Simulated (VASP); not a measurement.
Write the native input for VASP 6.6.1 that does the following.

- Task: density of states
- Functional: PBEsol
- Potentials or basis: VASP PAW PBE potentials, release 64 (Sc_sv, S)
- Cutoff: 350 eV
- k mesh: 14 × 14 × 14
- Occupations: gaussian, width 0.1 eV
- Spin: no spin polarisation
- k mesh for the DOS: 21 × 21 × 21
- Occupations for the DOS: tetrahedron
- Further INCAR settings: ALGO = Normal; EDIFF = 1e-07; NBANDS = 16

Crystal: ScS.

```
Sc S
1.0
     0.00000    2.57522    2.57522
     2.57522    0.00000    2.57522
     2.57522    2.57522    0.00000
Sc S
1 1
Direct
  0.50000 0.50000 0.50000
  0.00000 0.00000 0.00000
```

One way to write it, as run:

POSCAR

```
ScS                                     
1.0
    0.0000000000      2.5752234433      2.5752234433
    2.5752234433      0.0000000000      2.5752234433
    2.5752234433      2.5752234433      0.0000000000
  Sc              S             
     1     1
Direct
     0.5000000000000000    0.5000000000000000    0.5000000000000000
     0.0000000000000000    0.0000000000000000    0.0000000000000000
```

INCAR.step1

```
SYSTEM = ScS
PREC = Accurate
ENCUT = 350
EDIFF = 1E-7
ISMEAR = 0
SIGMA = 0.1
LREAL = .False.
LASPH = .True.
NELM = 100
ALGO = Normal
ISIF = 2
LWAVE = .False.
LCHARG = .True.
LMAXMIX = 4
GGA = PS
NBANDS = 16
```

KPOINTS.step1

```
Automatic mesh
0
Gamma
  14 14 14
  0 0 0
```

INCAR.step2

```
SYSTEM = ScS
PREC = Accurate
ENCUT = 350
EDIFF = 1E-7
ISMEAR = -5
SIGMA = 0.1
LREAL = .False.
LASPH = .True.
NELM = 100
ALGO = Normal
ISIF = 2
LWAVE = .False.
LCHARG = .False.
LMAXMIX = 4
GGA = PS
LORBIT = 10
NBANDS = 16
NEDOS = 1001
ICHARG = 11
```

KPOINTS.step2

```
Automatic mesh
0
Gamma
  21 21 21
  0 0 0
```

Potentials or basis: VASP PAW PBE potentials, release 64 (Sc_sv, S).

Command:

```console
$ cat potpaw_PBE.64/Sc_sv/POTCAR potpaw_PBE.64/S/POTCAR > POTCAR
$ cp INCAR.step1 INCAR
$ cp KPOINTS.step1 KPOINTS
$ mpirun -np 1 vasp_std > vasp.out
$ cp INCAR.step2 INCAR
$ cp KPOINTS.step2 KPOINTS
$ mpirun -np 1 vasp_std > vasp.out
```

It gave:

The valence electrons inside the program's atomic spheres are Sc 9.53; S 3.78.

It took 59 s on 1 thread of Intel(R) Xeon(R) Platinum 8488C (Sapphire Rapids), on a shared host, peak memory 0.2 GiB.
